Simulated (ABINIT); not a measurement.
# TePt (R-3m) in ABINIT: reference runs

Reference runs on TePt: the cell as given and a disturbed copy.

Program: ABINIT 10.8.3 (patched build). These are calculated values, not measurements. Logs are shortened: lines on timing, memory, paths and dates and some standing lists are left out, and cuts for length are marked. The log counts tension as positive stress, the text compression.

## (1) Starting point

It takes space group R-3m (No. 166, trigonal). The conventional cell has a = 3.963 Å, b = 3.963 Å, c = 19.983 Å, α = 90.00°, β = 90.00°, γ = 120.00°. Pt (site symmetry 3m) is surrounded by 3 Te at 2.59 Å and 3 Pt at 2.72 Å. Te (site symmetry 3m) is surrounded by 3 Pt at 2.59 Å.

## (2) Single point, PBE

Input file run.abi:

```
pp_dirpath "./"
pseudos "Pt.GGA_PBE-JTH.xml, Te.GGA_PBE-JTH.xml"

acell 13.3094739665 13.3094739665 13.3094739665
rprim
     0.2813497578     0.1624373584     0.9457570610
    -0.2813497578     0.1624373584     0.9457570610
     0.0000000000    -0.3248747168     0.9457570610
ntypat 2
znucl 78 52
natom 4
typat 1 1 2 2
xred
     0.1296666667     0.1296666667     0.1296666667
     0.8703333333     0.8703333333     0.8703333333
     0.4020000000     0.4020000000     0.4020000000
     0.5980000000     0.5980000000     0.5980000000

ecut 16.0
pawecutdg 32.0

kptopt 1
ngkpt 8 8 8
nshiftk 1
shiftk 0.0 0.0 0.0

ixc 11

nband 20
occopt 3
tsmear 0.00183747

nstep 100
tolvrs 1.0e-9

iomode 3
prtwf 0
prtden 0
prteig 0
prtebands 0
enunit 1
```

Potentials or basis: JTH PAW PBE v2.0.

Launch:

```console
$ abinit run.abi > log 2>&1
```

run.abo:

```text
.Version 10.8.3 of ABINIT
 Symmetries : space group R-3 m (#166); Bravais hR (rhombohedral)
================================================================================
 Values of the parameters that define the memory need of the present run
     intxc =       0    ionmov =       0      iscf =      17    lmnmax =      18
     lnmax =       6     mgfft =      48  mpssoang =       3    mqgrid =    3001
     natom =       4  nloc_mem =       2    nspden =       1   nspinor =       1
    nsppol =       1      nsym =      12    n1xccc =       1    ntypat =       2
    occopt =       3   xclevel =       2
       mpw =        1886          nfft =      110592          nkpt =          65
 PAW method is used; the additional fine FFT grid is defined by:
   mgfftf=        72    nfftf =    373248
================================================================================
================================================================================

--------------------------------------------------------------------------------
------------- Echo of variables that govern the present computation ------------
--------------------------------------------------------------------------------
 -outvars: echo values of preprocessed input variables --------
            acell      1.3309473967E+01  1.3309473967E+01  1.3309473967E+01 Bohr
              amu      1.95080000E+02  1.27600000E+02
             ecut      1.60000000E+01 Hartree
           enunit           1
                       outvar_i_n : Printing only first  50 k-points.
              ixc          11
                       outvar_i_n : Printing only first  50 k-points.
         kptrlatt        8    0    0      0    8    0      0    0    8
          kptrlen      5.99138764E+01
            natom           4
            nband          20
            ngfft          48      48      48
          ngfftdg          72      72      72
             nkpt          65
            nstep         100
             nsym          12
           ntypat           2
                       prtocc : prtvol=0, do not print more k-points.
           occopt           3
        pawecutdg      3.20000000E+01 Hartree
         pawxcdev           0
           prtden           0
        prtebands           0
           prteig           0
            prtwf           0
            rprim      2.8134975780E-01  1.6243735840E-01  9.4575706100E-01
                      -2.8134975780E-01  1.6243735840E-01  9.4575706100E-01
                       0.0000000000E+00 -3.2487471680E-01  9.4575706100E-01
          spgroup         166
           tolvrs      1.00000000E-09
           tsmear      1.83747000E-03 Hartree
            typat      1  1  2  2
           useylm           1
                       outvars : Printing only first  50 k-points.
           xangst      1.4045651654E-17  1.0327178833E-17  2.5911420222E+00
                      -3.9669923915E-17 -5.5696891712E-18  1.7391958401E+01
                       5.0827734384E-17 -1.4565457948E-17  8.0332063701E+00
                      -7.3333517791E-17 -1.5051038332E-16  1.1949894053E+01
[... 169 lines left out ...]

 cartesian forces (eV/Angstrom) at end:
    1     -0.00000000000000     0.00000000000000     0.37264318079691
    2     -0.00000000000000    -0.00000000000000    -0.37264318079691
    3      0.00000000000000     0.00000000000000    -0.64114321540637
    4     -0.00000000000000     0.00000000000000     0.64114321540637
 frms,max,avg= 3.0274510E-01 6.4114322E-01   0.000E+00  0.000E+00  0.000E+00 e/A
 length scales= 13.309473966500 13.309473966500 13.309473966500 bohr
              =  7.043070307400  7.043070307400  7.043070307400 angstroms
 Fermi (or HOMO) energy (eV) =  -1.93064   Average Vxc (eV)= -10.58728
 Eigenvalues (   eV  ) for nkpt=  65  k points:
 kpt#   1, nband= 20, wtk=  0.00195, kpt=  0.0000  0.0000  0.0000 (reduced coord)
 -15.31597  -13.78622   -8.74615   -7.44069   -7.44069   -6.77724   -6.77724   -6.30862
  -4.99342   -4.99342   -3.92466   -3.92466   -3.66671   -1.25999   -1.25999   -1.09458
  -0.64323    0.91184    0.91184    2.73094
 prteigrs : prtvol=0 or 1, do not print more k-points.

--- !EnergyTerms
iteration_state     : {dtset: 1, }
comment             : Components of total free energy in Hartree
kinetic             :  2.05935094797739E+01
hartree             :  1.70128907638876E+01
xc                  : -1.38873773551717E+01
Ewald energy        : -6.33019979281669E+01
psp_core            :  1.48695255364377E+01
local_psp           : -4.90790679635422E+01
PAW spherical_terms :  3.06855584801434E+00
internal            : -7.07239616187672E+01
'-kT*entropy'       : -6.28624571648195E-04
total_energy        : -7.07245902433388E+01
total_energy_eV     : -1.92451414220023E+03
...

--- !EnergyTermsDC
iteration_state     : {dtset: 1, }
comment             : '"Double-counting" decomposition of free energy'
band_energy         : -7.58722694904113E+00
Ewald energy        : -6.33019979281669E+01
psp_core            :  1.48695255364377E+01
xc_dc               : -1.81905372859804E+01
PAW spherical_terms :  3.48625257926293E+00
internal            : -7.07239840474878E+01
'-kT*entropy'       : -6.28624571648195E-04
total_energy_dc     : -7.07246126720594E+01
total_energy_dc_eV  : -1.92451475251681E+03
...

--- !EnergyTermsWithPAWCore
iteration_state     : {dtset: 1, }
comment             : 'Components of total free energy, including PAW core contributions'
Total energy        : -5.04167114274334E+04
Total energy DC     : -5.04167114498621E+04
Total energy (eV)   : -1.37190860790405E+06
Total energy DC (eV): -1.37190860851437E+06
...

 Cartesian components of stress tensor (hartree/bohr^3)
  sigma(1 1)= -2.48095451E-04  sigma(3 2)=  0.00000000E+00
  sigma(2 2)= -2.48095451E-04  sigma(3 1)=  0.00000000E+00
  sigma(3 3)= -1.76819238E-04  sigma(2 1)=  0.00000000E+00

-Cartesian components of stress tensor (GPa)         [Pressure=  6.6002E+00 GPa]
- sigma(1 1)= -7.29922018E+00  sigma(3 2)=  0.00000000E+00
- sigma(2 2)= -7.29922016E+00  sigma(3 1)=  0.00000000E+00
- sigma(3 3)= -5.20220158E+00  sigma(2 1)=  0.00000000E+00

== END DATASET(S) ==============================================================
================================================================================

 -outvars: echo values of variables after computation  --------
            acell      1.3309473967E+01  1.3309473967E+01  1.3309473967E+01 Bohr
           etotal     -7.0724612672E+01
            fcart     -1.0453462529E-21  3.6443003330E-18  7.2467560881E-03
                      -1.1726271364E-19 -4.9740507728E-18 -7.2467560881E-03
                       5.9811946203E-19  4.9818433482E-19 -1.2468250431E-02
                      -4.7981140213E-19  8.3156610500E-19  1.2468250431E-02
            rprim      2.8134975780E-01  1.6243735840E-01  9.4575706100E-01
                      -2.8134975780E-01  1.6243735840E-01  9.4575706100E-01
                       0.0000000000E+00 -3.2487471680E-01  9.4575706100E-01
           strten     -2.4809545129E-04 -2.4809545062E-04 -1.7681923767E-04
                       0.0000000000E+00  0.0000000000E+00  0.0000000000E+00
           xangst      1.4045651654E-17  1.0327178833E-17  2.5911420222E+00
                      -3.9669923915E-17 -5.5696891712E-18  1.7391958401E+01
                       5.0827734384E-17 -1.4565457948E-17  8.0332063701E+00
                      -7.3333517791E-17 -1.5051038332E-16  1.1949894053E+01
             xred      1.2966666670E-01  1.2966666670E-01  1.2966666670E-01
                       8.7033333330E-01  8.7033333330E-01  8.7033333330E-01
                       4.0200000000E-01  4.0200000000E-01  4.0200000000E-01
                       5.9800000000E-01  5.9800000000E-01  5.9800000000E-01
 Calculation completed.
```

Run time: 4.2 min. Hardware: 1 thread of Arm Neoverse V1, shared host; peak memory 0.3 GiB.

What came out:

| Property | Result |
| --- | --- |
| Free energy | -1924.5148 eV |
| Pressure | 6.6 GPa |
| Largest force | 0.641 eV/Å |
| Band gap on the k mesh | none (metal or under the smearing width) |
| Valence electrons inside the program's atomic spheres | Pt 8.71; Te 3.10 |

Forces in eV/Å, atoms in the order of the input:
```
Pt   0.000  0.000  0.373
Pt   0.000  0.000 -0.373
Te   0.000  0.000 -0.641
Te   0.000  0.000  0.641
```

Stress tensor (GPa, compression positive):
```
7.30 0.00 0.00
0.00 7.30 0.00
0.00 0.00 5.20
```

## (3) Single point, PBE (atoms moved at random, drawn with an rms of 0.05 Å)

Input file run.abi:

```
# Pseudopotentials
pp_dirpath "./"
pseudos "Pt.GGA_PBE-JTH.xml, Te.GGA_PBE-JTH.xml"

# Structure
acell 3*1.0 Angstrom
rprim
     1.9815661262     1.1440577364     6.6610334788
    -1.9815661262     1.1440577364     6.6610334788
     0.0000000000    -2.2881154728     6.6610334788
ntypat 2
znucl 78 52
natom 4
typat 1 1 2 2
xred
     0.1263410000     0.1369850000     0.1219410000
     0.8594590000     0.8866000000     0.8683810000
     0.4056150000     0.3988250000     0.4023400000
     0.5942080000     0.5959580000     0.5999930000
chkprim 0
chksymtnons 0
tolsym 1.0e-6

# Plane-wave basis
ecut 16.0
pawecutdg 32.0

# k points
kptopt 1
ngkpt 8 8 8
nshiftk 1
shiftk 0.0 0.0 0.0

# Exchange and correlation
ixc 11

# Bands and occupations
nband 20
occopt 3
tsmear 0.00183747

# SCF cycle
nstep 100
tolvrs 1.0e-9

# Output
iomode 3
prtwf 0
prteig 0
prtebands 0
enunit 2
prtden 1
prtvha 1
prtvclmb 1
prtpot 1
```

Potentials or basis: JTH PAW PBE v2.0.

Launch:

```console
$ abinit run.abi > log 2>&1
```

run.abo:

```text
.Version 10.8.3 of ABINIT
 Symmetries : space group P1 (#  1); Bravais aP (primitive triclinic)
================================================================================
 Values of the parameters that define the memory need of the present run
     intxc =       0    ionmov =       0      iscf =      17    lmnmax =      18
     lnmax =       6     mgfft =      48  mpssoang =       3    mqgrid =    3001
     natom =       4  nloc_mem =       2    nspden =       1   nspinor =       1
    nsppol =       1      nsym =       1    n1xccc =       1    ntypat =       2
    occopt =       3   xclevel =       2
       mpw =        1886          nfft =      110592          nkpt =         260
 PAW method is used; the additional fine FFT grid is defined by:
   mgfftf=        72    nfftf =    373248
================================================================================
================================================================================

--------------------------------------------------------------------------------
------------- Echo of variables that govern the present computation ------------
--------------------------------------------------------------------------------
 -outvars: echo values of preprocessed input variables --------
            acell      1.8897261259E+00  1.8897261259E+00  1.8897261259E+00 Bohr
              amu      1.95080000E+02  1.27600000E+02
          chkprim           0
      chksymtnons           0
             ecut      1.60000000E+01 Hartree
           enunit           2
                       outvar_i_n : Printing only first  50 k-points.
              ixc          11
                       outvar_i_n : Printing only first  50 k-points.
         kptrlatt        8    0    0      0    8    0      0    0    8
          kptrlen      5.99138765E+01
            natom           4
            nband          20
            ngfft          48      48      48
          ngfftdg          72      72      72
             nkpt         260
            nstep         100
             nsym           1
           ntypat           2
                       prtocc : prtvol=0, do not print more k-points.
           occopt           3
        pawecutdg      3.20000000E+01 Hartree
         pawxcdev           0
        prtebands           0
           prteig           0
           prtpot           1
         prtvclmb           1
           prtvha           1
[... 212 lines left out ...]
  -5.07505   -4.99897   -4.09071   -4.02100   -3.72438   -1.15419   -1.13816   -1.02616
  -0.50758    0.97231    0.98676    2.70734
 prteigrs : prtvol=0 or 1, do not print more k-points.

--- !EnergyTerms
iteration_state     : {dtset: 1, }
comment             : Components of total free energy in Hartree
kinetic             :  2.05891180043671E+01
hartree             :  1.68980715464433E+01
xc                  : -1.38909392975892E+01
Ewald energy        : -6.33815240012190E+01
psp_core            :  1.48695255103280E+01
local_psp           : -4.88914535693897E+01
PAW spherical_terms :  3.08616976302036E+00
internal            : -7.07210320440392E+01
'-kT*entropy'       : -6.11806580323714E-04
total_energy        : -7.07216438506195E+01
total_energy_eV     : -1.92443396676991E+03
...

--- !EnergyTermsDC
iteration_state     : {dtset: 1, }
comment             : '"Double-counting" decomposition of free energy'
band_energy         : -7.62229413266959E+00
Ewald energy        : -6.33815240012190E+01
psp_core            :  1.48695255103280E+01
xc_dc               : -1.80748288514988E+01
PAW spherical_terms :  3.48806532431030E+00
internal            : -7.07210561507491E+01
'-kT*entropy'       : -6.11806580323714E-04
total_energy_dc     : -7.07216679573295E+01
total_energy_dc_eV  : -1.92443462274691E+03
...

--- !EnergyTermsWithPAWCore
iteration_state     : {dtset: 1, }
comment             : 'Components of total free energy, including PAW core contributions'
Total energy        : -5.04167084810406E+04
Total energy DC     : -5.04167085051473E+04
Total energy (eV)   : -1.37190852772862E+06
Total energy DC (eV): -1.37190852838460E+06
...

 Cartesian components of stress tensor (hartree/bohr^3)
  sigma(1 1)= -2.97455084E-04  sigma(3 2)= -8.47605450E-06
  sigma(2 2)= -2.86707854E-04  sigma(3 1)= -3.96990811E-07
  sigma(3 3)= -2.02396481E-04  sigma(2 1)=  3.98692361E-06

-Cartesian components of stress tensor (GPa)         [Pressure=  7.7138E+00 GPa]
- sigma(1 1)= -8.75143071E+00  sigma(3 2)= -2.49374133E-01
- sigma(2 2)= -8.43523630E+00  sigma(3 1)= -1.16798729E-02
- sigma(3 3)= -5.95471006E+00  sigma(2 1)=  1.17299342E-01

== END DATASET(S) ==============================================================
================================================================================

 -outvars: echo values of variables after computation  --------
            acell      1.8897261259E+00  1.8897261259E+00  1.8897261259E+00 Bohr
           etotal     -7.0721667957E+01
            fcart      3.0329768151E-03 -5.1326232242E-03  1.5315659708E-02
                       1.3273697743E-02 -3.5930801375E-03 -1.8241445848E-02
                      -6.2174689326E-03  3.8770608260E-03 -1.7462443890E-02
                      -1.0089205626E-02  4.8486425356E-03  2.0388230030E-02
            rprim      1.9815661262E+00  1.1440577364E+00  6.6610334788E+00
                      -1.9815661262E+00  1.1440577364E+00  6.6610334788E+00
                       0.0000000000E+00 -2.2881154728E+00  6.6610334788E+00
           strten     -2.9745508379E-04 -2.8670785425E-04 -2.0239648117E-04
                      -8.4760544986E-06 -3.9699081139E-07  3.9869236138E-06
           xangst     -2.1091789847E-02  2.2245058627E-02  2.5662763853E+00
                      -5.3781686231E-02  1.0636304775E-02  1.7414872368E+01
                       1.3454833997E-02 -2.7457385674E-04  8.0384019815E+00
                      -3.4677407209E-03 -1.1234646971E-02  1.1924309031E+01
             xred      1.2634100000E-01  1.3698500000E-01  1.2194100000E-01
                       8.5945900000E-01  8.8660000000E-01  8.6838100000E-01
                       4.0561500000E-01  3.9882500000E-01  4.0234000000E-01
                       5.9420800000E-01  5.9595800000E-01  5.9999300000E-01
 Calculation completed.
```

Wall time 19 min (1 thread of Arm Neoverse V1, shared host); peak memory 0.53 GiB.

Results:

```yaml
Free_energy: -1924.4346 eV
Pressure: 7.7 GPa
Largest_force: 1.196 eV/Å
Band_gap_on_the_k_mesh: none (metal or under the smearing width)
```

Forces on the atoms (eV/Å):
```
Pt   0.156 -0.264  0.788
Pt   0.683 -0.185 -0.938
Te  -0.320  0.199 -0.898
Te  -0.519  0.249  1.048
```

Caveat: the atomic spheres overlap. Spin-orbit coupling is left out, which matters for the levels of Pt, Te.
